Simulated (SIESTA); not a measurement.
**ZnSnO3 under changes of volume**

One of the cells (11.992 Å³/atom); the others are scaled copies at fixed shape and fractional positions:

```
Sn Zn O
1.0
     2.69316    1.55490    4.77288
    -2.69316    1.55490    4.77288
     0.00000   -3.10980    4.77288
Sn Zn O
2 2 6
Direct
  0.50184 0.50184 0.50184
  0.00184 0.00184 0.00184
  0.78407 0.78407 0.78407
  0.28407 0.28407 0.28407
  0.39277 0.10711 0.71281
  0.71281 0.39277 0.10711
  0.10711 0.71281 0.39277
  0.21281 0.60711 0.89277
  0.60711 0.89277 0.21281
  0.89277 0.21281 0.60711
```

The cell comes from a database or a generator and needn't be the stable form of this composition.

```yaml
Program: SIESTA 5.4.2
Functional: PBE
Potentials_or_basis: PseudoDojo 0.4 standard (PBE files)
Basis: DZP (energy shift 0.003 Ry; two zetas on semicore shells)
Grid_cutoff: 800 Ry
Energy_shift: 0.003 Ry
k_mesh: 6 × 6 × 6
Occupations: fermi-dirac, width 0.05 eV
Spin: no spin polarisation
```

```tsv
volume (Å³/atom)	energy over the lowest point (meV/atom)	pressure (GPa)	gap on the mesh (eV)	largest force (eV/Å)
11.052	?	?	?	?
11.287	21.35	10.8	1.38	0.347
11.522	8.71	6.7	1.22	0.309
11.992	0.00	-0.6	0.94	0.233
12.227	3.12	-3.6	0.81	0.211
12.462	10.33	-6.2	0.69	0.188
```

Problem. What does the run at 11.052 Å³/atom give?

Solution. Energy over the lowest point 40.77 meV/atom; pressure 15.8 GPa; gap on the mesh 1.54 eV; largest force 0.403 eV/Å.

Worked out: A Birch-Murnaghan fit of order 3 (a polynomial in V^(-2/3)) to the other rows has its minimum at 11.96 Å³/atom with B0 = V·E''(V) = 166 GPa and B' = 4.0 at fixed shape and positions, which overstates the stiffness. It gives 40.39 meV/atom at 11.052 Å³/atom, against the run's 40.77, and -dE/dV = 15.3 GPa, against 15.8. A straight line through the other rows of the gap, of slope -6.97 eV per unit of ln V (its deformation potential), extrapolates to 1.52 eV, against the run's 1.54.

Energies are extrapolated to zero smearing.

Caveats: short orbitals over semicore shells can move pressures by several GPa; the valence orbitals were made in a potential fitted to the semicore shell under them, which widens gaps by tenths of an eV or more; spin-orbit coupling is left out, which moves the levels of the heavy elements; the basis of atomic orbitals isn't converged, which shifts pressures, moduli and gaps.

A mesh can miss the band edges.

Timing: 6 timed runs behind this (PBE single point; inputs of 10 atoms) took 2.5 to 3.1 min of wall time each (median 2.8 min), on one thread of Intel Xeon 6975P-C (Granite Rapids). Launch command of the longest: `siesta < ZnSnO3.fdf > ZnSnO3.out 2>&1`. The hosts were shared, so the times are rough.
